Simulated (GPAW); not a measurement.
The system is CdS (Greenockite).

```
CELL_PARAMETERS angstrom
4.15000 0.00000 0.00000
-2.07500 3.59401 0.00000
0.00000 0.00000 6.73700
ATOMIC_POSITIONS crystal
Cd 0.66667 0.33333 0.50000
Cd 0.33333 0.66667 0.00000
S 0.66667 0.33333 0.87500
S 0.33333 0.66667 0.37500
```

```yaml
Program: GPAW 26.7.0
Task: relaxation of cell and atoms
Functional: revTPSS
Dispersion: D3
Potentials_or_basis: GPAW PAW data sets (gpaw-data 1.2.1)
Cutoff: 600 eV
Basis: pw
k_mesh: 5 × 5 × 3
Occupations: fermi-dirac, width 0.05 eV
Spin: no spin polarisation
```

At the start: pressure -2.6 GPa; volume 25.12 Å³/atom.

Problem. Where does the relaxation end?

Solution. Over 12 steps the energy falls by 8.8 meV/atom and the volume is 24.10 Å³/atom (-4.1 %); space group P6_3mc (No. 186, to 0.05 Å).

The path:
```csv
step,energy change (eV),largest force (eV/Å),pressure (GPa),volume (Å³)
1,0.0000,0.0886,-2.55,100.48
2,-0.0068,0.0761,-2.31,100.05
3,-0.0330,0.0356,0.11,96.34
4,-0.0334,0.0195,-0.05,96.57
5,-0.0336,0.0047,-0.09,96.62
6,-0.0339,0.0222,-0.05,96.56
7,-0.0340,0.0292,0.01,96.47
8,-0.0340,0.0317,0.09,96.36
9,-0.0342,0.0300,0.17,96.26
10,-0.0345,0.0227,0.22,96.19
11,-0.0348,0.0099,0.18,96.24
12,-0.0350,0.0019,0.07,96.38
```

Final structure:
```
Cd S
1.0
     4.11350    0.00000    0.00000
    -2.05675    3.56240    0.00000
     0.00000    0.00000    6.57717
Cd S
2 2
Direct
  0.66667 0.33333 0.49652
  0.33333 0.66667 0.99651
  0.66667 0.33333 0.87846
  0.33333 0.66667 0.37847
```

Caveat: the real-space grid changes only in steps as the cell moves; the PAW data sets were made with another functional, which shifts forces and pressure a little.

Timing: the revTPSS+D3 cell relaxation behind this (4 atoms in its input) needed 5.7 min of wall time on one thread of AMD EPYC 9R45 (Zen 5). The host was shared with other jobs.
